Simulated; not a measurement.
Set up this calculation, as the native input.

| Item | Value |
| --- | --- |
| Task | single point |
| Functional | PBE |
| Potentials or basis | built-in PAW |
| Cutoff | 420 eV (not typed: the program's choice for these potentials) |
| k mesh | 7 × 7 × 7 |
| Occupations | fermi-dirac, width 0.05 eV |
| Spin | collinear spin, ferromagnetic start |
| Starting moments | [0.0, 2.0, 2.0, 2.0, 0.0] μB |

Crystal: ZnCo3C.

```
Zn Co C
1.0
     3.72695    0.00000    0.00000
     0.00000    3.72695    0.00000
     0.00000    0.00000    3.72695
Zn Co C
1 3 1
Direct
  0.01674 0.00540 0.99866
  0.50598 0.99645 0.50633
  0.50248 0.51048 0.99868
  0.00953 0.50310 0.49548
  0.51122 0.50846 0.49654
```

The cell comes from a database or a generator and needn't be the stable form of this composition.

The cell isn't the ideal one: atoms moved at random, drawn with an rms of 0.05 Å.

The input as run:

input.yaml

```yaml
crystal:
  lattice:
    - [3.72695436, 0.0, 0.0]
    - [0.0, 3.72695436, 0.0]
    - [0.0, 0.0, 3.72695436]
  atoms:
    - { symbol: Zn, position: [0.016745, 0.005402, -0.001343] }
    - { symbol: Co, position: [0.505977, -0.00355, 0.50633], spin: 2.0 }
    - { symbol: Co, position: [0.50248, 0.510485, -0.001321], spin: 2.0 }
    - { symbol: Co, position: [0.00953, 0.503098, 0.495484], spin: 2.0 }
    - { symbol: C, position: [0.511219, 0.50846, 0.496538] }
hamiltonian:
  xc: pbe
  pseudopotentials: { kind: paw }
magnetization:
  spin_polarized: true
kpoints:
  mp_grid: { grid: [7, 7, 7] }
scf:
  occupations: { method: fermi_dirac, width: 0.05 }
output:
  forces: true
  stress: true
  eigenvalues: true
```

Potentials or basis: built-in PAW.

Command:

```bash
$ dft run input.yaml --threads 2 --pin off --max-ram 5120MiB --backend cpu --events-out ev --progress --plain --runs-dir out
```

Results of the run:

* Pressure: 1.2 GPa
* Largest force: 0.938 eV/Å
* Band gap on the k mesh: none (metal or under the smearing width)
* Net moment: 1.08 μB per cell
* Absolute moment: 1.35 μB per cell
* Site moments: Zn -0.02; Co +0.37, +0.38; C -0.03 μB

Wall time 2.8 min on 2 threads of Intel(R) Xeon(R) Processor @ 2.70GHz (shared host), peak memory 0.84 GiB.
